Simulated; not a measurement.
A run of the program is set up as follows.

input.yaml

```yaml
crystal:
  lattice:
    - [2.538121, 0.0, 0.0]
    - [0.0, 2.538121, 0.0]
    - [0.0, 0.0, 2.538121]
  atoms:
    - { symbol: O, position: [0.0, 0.0, 0.0] }
    - { symbol: Li, position: [0.5, 0.5, 0.5] }
hamiltonian:
  xc: lda
  pseudopotentials: { kind: paw }
kpoints:
  mp_grid: { grid: [10, 10, 10] }
scf:
  occupations: { method: fermi_dirac, width: 0.05 }
output:
  forces: true
  stress: true
  eigenvalues: true
  write_density: true
  write_potential: true
  elf: true
  volumetric_format: npy
relax:
  f_tol: 0.01
  max_steps: 40
  cell: { stress_tol: 0.05 }
```

Potentials or basis: built-in PAW.

Launch:

```sh
$ dft run input.yaml --threads 2 --pin off --max-ram 5632MiB --backend cpu --events-out ev --progress --plain --runs-dir out
```

Predict the band gap on the k mesh.

none (metal or under the smearing width).

Predict the relaxed volume.

6.99 Å³/atom.

Estimate the relaxed cell.

a = 2.409 Å, b = 2.409 Å, c = 2.409 Å, α = 90.00°, β = 90.00°, γ = 90.00°.

What does it give for the space group after relaxing (to 0.05 Å)?

Pm-3m (No. 221).

Step by step:
| step | energy change (eV) | largest force (eV/Å) | volume (Å³) |
| --- | --- | --- | --- |
| 1 | 0.0000 | 0.0000 | 16.35 |
| 2 | -0.0749 | 0.0000 | 15.31 |
| 3 | -0.1160 | 0.0000 | 13.84 |
| 4 | -0.1158 | 0.0000 | 14.10 |
| 5 | -0.1085 | 0.0000 | 14.10 |
| 6 | -0.1097 | 0.0000 | 13.98 |
| 7 | -0.1089 | 0.0000 | 13.98 |

Caveat: the plane-wave basis is chosen anew once the cell has moved, so the energies of steps on either side of that aren't comparable; the pressure holds a Pulay correction of +1.1 GPa for the finite cutoff; an odd number of electrons without spin polarisation forces a metal; a magnetic or distorted state may lie lower; the PAW data sets come from PBE, with cores solved anew for the run's functional, which leaves a small shift of forces and pressure.

Cost: the LDA cell relaxation behind this (2 atoms in its input) took 3.1 s (wall time) on 2 threads of Arm Neoverse V1, with a peak memory of 0.27 GiB. The host was shared, and the program was a development build.
